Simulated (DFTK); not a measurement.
# Sb (R-3m) in DFTK: a series of runs

One crystal, Sb, is run at these levels: RPBE, PBE; tasks: single point, equation of state.

Everything below comes from runs of DFTK 0.8.2. Logs are shortened: lines on timing, memory, paths and dates and some standing lists are left out, and cuts for length are marked.

## 1. The structure

The structure is trigonal, space group R-3m (No. 166). The conventional cell has a = 4.308 Å, b = 4.308 Å, c = 11.274 Å, α = 90.00°, β = 90.00°, γ = 120.00°. Sb (site symmetry 3m) has 3 Sb at 2.91 Å as nearest neighbours.

## 2. Single point, RPBE, 28.39 Å³/atom (volume scaled by 0.94)

File run.jl:

```julia
using DFTK
using PseudoPotentialData
using Unitful, UnitfulAtomic
using LinearAlgebra, Printf
include("save.jl")
disable_threading()

# lattice vectors are the columns
lattice = austrip(1u"Å") * [        2.1542        -2.1542            0.0;
             1.2437279499   1.2437279499  -2.4874558998;
                    3.758          3.758          3.758]
symbols   = [:Sb, :Sb]
positions = [[0.76651, 0.76651, 0.76651],
             [0.23349, 0.23349, 0.23349]]
pseudopotentials = PseudoFamily("cp2k.nc.sr.pbe.v0_1.largecore.gth")
elements = Dict(s => ElementPsp(s, pseudopotentials) for s in unique(symbols))
atoms    = [elements[s] for s in symbols]

build_model(lattice, positions; symmetries=true) =
    model_DFT(lattice, atoms, positions;
              functionals=[:gga_x_rpbe, :gga_c_pbe],
              temperature=austrip(0.05u"eV"),
              smearing=Smearing.FermiDirac(),
              symmetries)
Ecut  = 27.0  # hartree
kgrid = [6, 6, 6]
tol   = 1e-6
to_GPa = ustrip(uconvert(u"GPa", 1u"hartree/bohr^3"))

results["points"] = []
for scale in [0.94, 0.96, 0.98, 1.0, 1.02, 1.04, 1.06]
    println("\n=== scale = ", scale)
    model = build_model(cbrt(scale) * lattice, positions)
    basis = PlaneWaveBasis(model; Ecut, kgrid)
    t0 = time()
    scfres = self_consistent_field(basis;
                                   tol,
                                   nbandsalg=AdaptiveBands(model; n_bands_converge=10))
    seconds = time() - t0
    @printf "SCF: %d iterations, %.1f s\n" scfres.n_iter seconds
    forces = compute_forces_cart(scfres)
    stress = compute_stresses_cart(scfres)
    @printf "V = %.5f Å^3  F = %.8f Ha  max force = %.5f eV/Å  p = %.4f GPa\n" ustrip(auconvert(u"Å^3", model.unit_cell_volume)) scfres.energies.total ustrip(auconvert(u"eV/Å", maximum(norm, forces))) (-tr(stress) / 3 * to_GPa)
    push!(results["points"], save_scf!(scfres; forces, stress, d=Dict{String,Any}("seconds" => seconds, "n_matvec" => get(scfres, :n_matvec, 0))))
end

# third-order Birch-Murnaghan fit in x = V^(-2/3)
V = [0.94, 0.96, 0.98, 1.0, 1.02, 1.04, 1.06] * abs(det(lattice))
E = [p["total"] for p in results["points"]]
x = V .^ (-2 / 3)
c = [x .^ 0 x x .^ 2 x .^ 3] \ E
Δ = c[3]^2 - 3c[2] * c[4]
if Δ > 0
    x0 = (-c[3] + sqrt(Δ)) / 3c[4]
    B0 = 4 / 9 * x0^(7 / 2) * (2c[3] + 6c[4] * x0)
    @printf "V0 = %.4f Å^3  B0 = %.2f GPa\n" ustrip(auconvert(u"Å^3", x0^(-3 / 2))) B0 * to_GPa
end
```

Potentials or basis: cp2k.nc.sr.pbe.v0_1.largecore.gth (PBE, GTH).

Command:

```bash
> julia --threads=1 run.jl  # one pass of the loop, scale = 0.94; save.jl only writes the numbers to a file and isn't shown; printed stress counts tension as positive; times include loading and compiling
```

What it wrote:

```text
=== scale = 0.94
n     Energy            log10(ΔE)   log10(Δρ)   Diag   Δtime
---   ---------------   ---------   ---------   ----   ------
  1   -11.07573809228                   -0.68    5.5    8.75s
  2   -11.08062199347       -2.31       -1.19    1.0    4.61s
  3   -11.08129095633       -3.17       -1.99    2.5    5.76s
  4   -11.08131081133       -4.70       -2.85    1.7    3.97s
  5   -11.08131319052       -5.62       -3.20    2.8    5.69s
  6   -11.08131334061       -6.82       -3.86    1.8    4.88s
  7   -11.08131335157       -7.96       -4.70    2.5    5.25s
  8   -11.08131335214       -9.24       -5.10    3.3    5.81s
  9   -11.08131335215      -10.94       -5.79    2.0    4.57s
 10   -11.08131335216      -11.80       -6.65    2.6    5.49s
SCF: 10 iterations, 56.2 s
V = 56.78679 Å^3  F = -11.08131335 Ha  max force = 0.45282 eV/Å  p = 8.0719 GPa
```

Wall time 56 s (1 thread of AMD EPYC 7R43 (Zen 3), shared host).

Results:

```
Free energy            : -301.5379 eV
Pressure               : 8.1 GPa
Largest force          : 0.453 eV/Å
Band gap on the k mesh : none (metal or under the smearing width)
```

Caveat: the minimum lies near or beyond the end of the volumes run; GTH potentials come without recommended cutoffs, and this one wasn't checked for convergence; the potentials were made for another functional, which shifts forces and pressure.

## 3. Single point, RPBE, 29.00 Å³/atom (volume scaled by 0.96)

run.jl is that of step 2.

Potentials or basis: cp2k.nc.sr.pbe.v0_1.largecore.gth (PBE, GTH).

Command:

```bash
> julia --threads=1 run.jl  # one pass of the loop, scale = 0.96; save.jl only writes the numbers to a file and isn't shown; printed stress counts tension as positive; times include loading and compiling
```

Run time: 53 s. Hardware: 1 thread of AMD EPYC 7R43 (Zen 3), shared host.

Results (log left out):

```yaml
Free_energy: -301.5926 eV
Pressure: 6.4 GPa
Largest_force: 0.323 eV/Å
Band_gap_on_the_k_mesh: none (metal or under the smearing width)
```

Caveat: the minimum lies near or beyond the end of the volumes run; GTH potentials come without recommended cutoffs, and this one wasn't checked for convergence; the potentials were made for another functional, which shifts forces and pressure.

## 4. Single point, RPBE, 29.60 Å³/atom (volume scaled by 0.98)

run.jl is that of step 3.

Command:

```bash
> julia --threads=1 run.jl  # one pass of the loop, scale = 0.98; save.jl only writes the numbers to a file and isn't shown; printed stress counts tension as positive; times include loading and compiling
```

Run time: 53 s. Hardware: 1 thread of AMD EPYC 7R43 (Zen 3), shared host.

It converged, with:

```yaml
Free_energy: -301.6356 eV
Pressure: 5.0 GPa
Largest_force: 0.200 eV/Å
Band_gap_on_the_k_mesh: none (metal or under the smearing width)
```

Caveat: the minimum lies near or beyond the end of the volumes run; GTH potentials come without recommended cutoffs, and this one wasn't checked for convergence; the potentials were made for another functional, which shifts forces and pressure.

## 5. Single point, RPBE, 30.21 Å³/atom

run.jl is that of step 4.

Command:

```bash
> julia --threads=1 run.jl  # one pass of the loop, scale = 1.0; save.jl only writes the numbers to a file and isn't shown; printed stress counts tension as positive; times include loading and compiling
```

Run time: 53 s. Hardware: 1 thread of AMD EPYC 7R43 (Zen 3), shared host.

It converged, with:

```yaml
Free_energy: -301.6682 eV
Pressure: 3.7 GPa
Largest_force: 0.088 eV/Å
Band_gap_on_the_k_mesh: none (metal or under the smearing width)
```

Caveat: the minimum lies near or beyond the end of the volumes run; GTH potentials come without recommended cutoffs, and this one wasn't checked for convergence; the potentials were made for another functional, which shifts forces and pressure.

## 6. Single point, RPBE, 30.81 Å³/atom (volume scaled by 1.02)

run.jl is that of step 5.

Potentials or basis: cp2k.nc.sr.pbe.v0_1.largecore.gth (PBE, GTH).

Command:

```bash
> julia --threads=1 run.jl  # one pass of the loop, scale = 1.02; save.jl only writes the numbers to a file and isn't shown; printed stress counts tension as positive; times include loading and compiling
```

It took 52 s on 1 thread of AMD EPYC 7R43 (Zen 3), shared host.

It converged, with:

| Item | Value |
| --- | --- |
| Free energy | -301.6912 eV |
| Pressure | 2.5 GPa |
| Largest force | 0.015 eV/Å |
| Band gap on the k mesh | none (metal or under the smearing width) |

Caveat: the minimum lies near or beyond the end of the volumes run; GTH potentials come without recommended cutoffs, and this one wasn't checked for convergence; the potentials were made for another functional, which shifts forces and pressure.

## 7. Single point, RPBE, 31.41 Å³/atom (volume scaled by 1.04)

run.jl is that of step 6.

Command:

```bash
> julia --threads=1 run.jl  # one pass of the loop, scale = 1.04; save.jl only writes the numbers to a file and isn't shown; printed stress counts tension as positive; times include loading and compiling
```

Run time: 56 s. Hardware: 1 thread of AMD EPYC 7R43 (Zen 3), shared host.

The run converged. Its results:

| Item | Value |
| --- | --- |
| Free energy | -301.7056 eV |
| Pressure | 1.4 GPa |
| Largest force | 0.109 eV/Å |
| Band gap on the k mesh | none (metal or under the smearing width) |

Caveat: the minimum lies near or beyond the end of the volumes run; GTH potentials come without recommended cutoffs, and this one wasn't checked for convergence; the potentials were made for another functional, which shifts forces and pressure.

## 8. Single point, RPBE, 32.02 Å³/atom (volume scaled by 1.06)

run.jl is that of step 7.

Command:

```bash
> julia --threads=1 run.jl  # one pass of the loop, scale = 1.06; save.jl only writes the numbers to a file and isn't shown; printed stress counts tension as positive; times include loading and compiling
```

Run time: 55 s. Hardware: 1 thread of AMD EPYC 7R43 (Zen 3), shared host.

The run converged. Its results:

```yaml
Free_energy: -301.7120 eV
Pressure: 0.4 GPa
Largest_force: 0.195 eV/Å
Band_gap_on_the_k_mesh: none (metal or under the smearing width)
```

Caveat: the minimum lies near or beyond the end of the volumes run; GTH potentials come without recommended cutoffs, and this one wasn't checked for convergence; the potentials were made for another functional, which shifts forces and pressure.

## 9. Equation of state, PBE

Changes to run.jl since step 8:

```diff
@@ -14,3 +14,3 @@
              [0.23349, 0.23349, 0.23349]]
-pseudopotentials = PseudoFamily("cp2k.nc.sr.pbe.v0_1.largecore.gth")
+pseudopotentials = PseudoFamily("cp2k.nc.sr.pbe.v0_1.semicore.gth")
 elements = Dict(s => ElementPsp(s, pseudopotentials) for s in unique(symbols))
@@ -20,3 +20,3 @@
     model_DFT(lattice, atoms, positions;
-              functionals=[:gga_x_rpbe, :gga_c_pbe],
+              functionals=PBE(),
               temperature=austrip(0.05u"eV"),
```

Potentials or basis: cp2k.nc.sr.pbe.v0_1.semicore.gth (PBE, GTH).

Command:

```bash
> julia --threads=1 run.jl  # save.jl only writes the numbers to a file and isn't shown; printed stress counts tension as positive; times include loading and compiling
```

Run time: 5.3 min. Hardware: 1 thread of Intel Xeon 6975P-C (Granite Rapids), shared host; peak memory 1.8 GiB.

The run converged. Its results:

```
Equilibrium volume                        : 31.94 Å³/atom (rough: see the caveat)
Bulk modulus at fixed shape and positions : 51 GPa (rough)
```

Energy against volume, from the lowest point:
```
volume (Å³/atom)  energy (meV/atom)
          28.393              76.58
          28.998              50.91
          29.602              31.09
          30.206              16.54
          30.810               6.79
          31.414               1.42
          32.018               0.00
```

Caveat: the minimum lies near or beyond the end of the volumes run; GTH potentials come without recommended cutoffs, and this one wasn't checked for convergence; the cell was scaled at fixed shape and fractional positions, which overstates the stiffness of a crystal with free parameters, most of all of layers and chains. The run has no spin-orbit coupling, so splittings on Sb are missing.

## 10. For comparison

An earlier run on the cell as given: functional PBEsol; potentials or basis dojo.nc.sr.pbesol.v0_4_1.standard.upf (PBEsol); cutoff 1088 eV; k mesh 8 × 8 × 8; occupations fermi-dirac, width 0.05 eV; no spin polarisation.

- Pressure: 0.0 GPa
- Largest force: 0.123 eV/Å
- Band gap on the k mesh: none (metal or under the smearing width)
